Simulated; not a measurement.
Crystal: ZrB.

```xyz
2
Lattice="0.0000 2.3250 2.3250 2.3250 0.0000 2.3250 2.3250 2.3250 0.0000" Properties=species:S:1:pos:R:3 pbc="T T T"
Zr    0.0000    0.0000    0.0000
B     2.3250    2.3250    2.3250
```

- Program: an electronic-structure code
- Task: relaxation of cell and atoms
- Functional: r2SCAN
- Potentials or basis: built-in PAW
- Cutoff: 500 eV (not typed: the program's choice for these potentials)
- k mesh: 10 × 10 × 10
- Occupations: fermi-dirac, width 0.05 eV
- Spin: no spin polarisation

At the start: volume 12.57 Å³/atom.

Where does the relaxation end?

It ends after 7 steps and the volume is 14.82 Å³/atom (+17.9 %); space group Fm-3m (No. 225, to 0.05 Å).

The path:
```tsv
step	energy change (eV)	largest force (eV/Å)	volume (Å³)
1	0.0000	0.0000	25.14
2	-0.4384	0.0000	28.99
3	-0.4449	0.0000	29.49
4	-0.4452	0.0000	29.62
5	-0.4480	0.0000	29.62
6	-0.4480	0.0000	29.63
7	-0.4480	0.0000	29.63
```

Final structure:
```cif
data_structure
_symmetry_space_group_name_H-M 'P 1'
_symmetry_Int_Tables_number 1
_cell_length_a 3.4735
_cell_length_b 3.4735
_cell_length_c 3.4735
_cell_angle_alpha 60.000
_cell_angle_beta 60.000
_cell_angle_gamma 60.000
_cell_volume 29.63
loop_
_atom_site_label
_atom_site_type_symbol
_atom_site_fract_x
_atom_site_fract_y
_atom_site_fract_z
_atom_site_occupancy
Zr1 Zr 0.00000 0.00000 0.00000 1
B1 B 0.50000 0.50000 0.50000 1
```

Caveat: the volume moved by over 15 %; the plane-wave basis is chosen anew once the cell has moved, so the energies of steps on either side of that aren't comparable; the PAW data sets come from PBE, with cores solved anew for the run's functional, which leaves a small shift of forces and pressure.

Cost: the r2SCAN cell relaxation behind this (2 atoms in its input) took 11 s of wall time on 2 threads of Intel Xeon Platinum 8259CL (Skylake/Cascade Lake), with a peak memory of 0.48 GiB. The command was `dft run input.yaml --threads 2 --pin off --max-ram 5632MiB --backend cpu --events-out ev --progress --plain --runs-dir out`. The host was shared, so the time is rough. The program was a development build.
